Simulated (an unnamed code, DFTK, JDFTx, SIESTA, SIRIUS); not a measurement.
## SiRu: 5 runs at one level of theory

```
Ru Si
1.0
     2.91612    0.00000    0.00000
     0.00000    2.91612    0.00000
     0.00000    0.00000    2.91612
Ru Si
1 1
Direct
  0.00000 0.00000 0.00000
  0.50000 0.50000 0.50000
```

The cell comes from a database or a generator and needn't be the stable form of this composition.

Alike in all runs: task single point; functional PBEsol; k mesh 9 × 9 × 9; occupations fermi-dirac, width 0.05 eV; no spin polarisation; no spin-orbit coupling. Pressure is positive in compression and, in plane waves, holds the error of the finite cutoff.

```tsv
program and potentials	plane-wave cutoff (eV)	notes	pressure (GPa)
JDFTx, PseudoDojo-SR-PBEsol-0.4.1-standard with smoothed tails	1143	-	-1.28
SIRIUS, PseudoDojo 0.4.1 PBEsol standard (scalar relativistic)	1152	-	?
DFTK, PseudoDojo SR PBEsol 0.4.1 standard (PBEsol)	1143	-	-1.28
unnamed code, all-electron LAPW, scalar-relativistic	-	-	-1.44
SIESTA, files PseudoDojo sr-pbesol-0.4.1-standard, DZP (energy shift 0.003 Ry; two zetas on semicore shells)	-	atomic basis	1.24
```

Question: Estimate from the other rows what the run with SIRIUS, PseudoDojo 0.4.1 PBEsol standard (scalar relativistic) gave.

Answer: Pressure -1.27 GPa. The other rows, which needn't bracket it: pressure -1.44 to 1.24.

Timing: 5 timed runs behind this (inputs of 2 atoms), on one thread of various Arm Neoverse and Intel Xeon processors. Of these: PBEsol single point in the unnamed code, 3.5 s. The hosts were shared, and the unnamed code was a development build.
